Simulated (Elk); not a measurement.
Pd in Elk: convergence with k mesh

The system is Pd.

```xyz
1
Lattice="0.0000 1.9465 1.9465 1.9465 0.0000 1.9465 1.9465 1.9465 0.0000" Properties=species:S:1:pos:R:3 pbc="T T T"
Pd    0.0000    0.0000    0.0000
```

```yaml
Program: Elk 11.2.3 (patched build)
Task: convergence study
Functional: LDA
Potentials_or_basis: APW+lo
rgkmax: 8
k_mesh: 2 × 2 × 2
Occupations: fermi-dirac, width 0.05 eV
Spin: no spin polarisation
```

These are the settings of the first run; the series varies k mesh, with any setting tied to it.

Hardware: 4 threads of Intel(R) Xeon(R) Platinum 8259CL CPU @ 2.50GHz (Skylake/Cascade Lake), with other jobs on the host.

```tsv
k mesh	energy less the tightest run, at zero smearing (meV/atom)	SCF cycles	CPU time (s)	peak memory (GiB)
2 × 2 × 2	3441.58	30	7.8	0.07
4 × 4 × 4	-143.72	17	5.6	0.07
6 × 6 × 6	-24.12	16	6.5	0.07
8 × 8 × 8	20.51	16	8.8	0.08
10 × 10 × 10	-17.43	15	11	0.08
12 × 12 × 12	-10.38	15	15	0.09
14 × 14 × 14	5.16	16	21	0.09
17 × 17 × 17	0.00	15	30	0.09
```

Not settled before the last step: the energy (to 1 meV/atom). Meshes of other sizes hit other points, so gaps and Fermi surfaces needn't settle smoothly. The tightest run that finished is the yardstick and may itself not be fully converged.
